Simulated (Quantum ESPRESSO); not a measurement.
AlCu:

```
Cu Al
1.0
     4.05572    0.00000    0.00000
     2.01030    5.98666    0.00000
     2.02130    2.08932    5.61687
Cu Al
5 5
Direct
  0.10905 0.22745 0.55437
  0.89095 0.77255 0.44563
  0.26030 0.75849 0.72417
  0.73970 0.24151 0.27583
  0.00000 0.00000 0.00000
  0.37683 0.00623 0.23941
  0.62317 0.99377 0.76059
  0.15485 0.53952 0.15042
  0.84515 0.46048 0.84958
  0.50000 0.50000 0.50000
```

The cell comes from a database or a generator and needn't be the stable form of this composition.

* Program: Quantum ESPRESSO 7.5
* Task: single point
* Functional: PBE
* Potentials or basis: SSSP 1.3 efficiency PBE
* Cutoff: 748 eV
* Density cutoff: 5987 eV
* k mesh: 7 × 5 × 5
* Occupations: fermi-dirac, width 0.05 eV
* Spin: no spin polarisation

On this cell: pressure 4.0 GPa; largest force 0.074 eV/Å; band gap on the k mesh none (metal or under the smearing width).

The same run follows on a disturbed copy (atoms moved at random, drawn with an rms of 0.05 Å):

```
Cu Al
1.0
     4.05572    0.00000    0.00000
     2.01030    5.98666    0.00000
     2.02130    2.08932    5.61687
Cu Al
5 5
Direct
  0.09715 0.22239 0.56470
  0.88608 0.77450 0.44687
  0.25687 0.76221 0.71859
  0.74202 0.23910 0.27522
  0.99276 0.99859 0.99633
  0.37722 0.01229 0.23728
  0.61125 0.00091 0.76138
  0.16080 0.53665 0.15280
  0.83968 0.46447 0.84593
  0.50562 0.51008 0.49959
```

Q: What does the disturbed cell give?

A: The energy (extrapolated to zero smearing) moves by +8.5 meV/atom; pressure 4.3 GPa; largest force 0.904 eV/Å; band gap on the k mesh none (metal or under the smearing width).

Forces on the atoms (eV/Å):
```
Cu   0.221  0.258 -0.569
Cu   0.243  0.079 -0.202
Cu  -0.094  0.218  0.412
Cu   0.042  0.352  0.089
Cu   0.201  0.090  0.402
Al  -0.284 -0.095 -0.074
Al   0.011 -0.169  0.040
Al  -0.065  0.026 -0.138
Al   0.161 -0.024  0.334
Al  -0.436 -0.735 -0.294
```

Stress tensor (GPa, compression positive):
```
 5.00  0.05 -0.12
 0.05  4.13 -0.03
-0.12 -0.03  3.69
```

Cost: of two timed runs behind this (PBE single point; inputs of 10 atoms), the shorter took 4.1 min of wall time and the longer 4.3 min, on 2 MPI ranks of Intel Xeon 6975P-C (Granite Rapids). Launch command: `OMP_NUM_THREADS=1 mpirun -n 2 pw.x -nk 2 -in pw.in > pw.out`. The hosts were shared with other jobs.
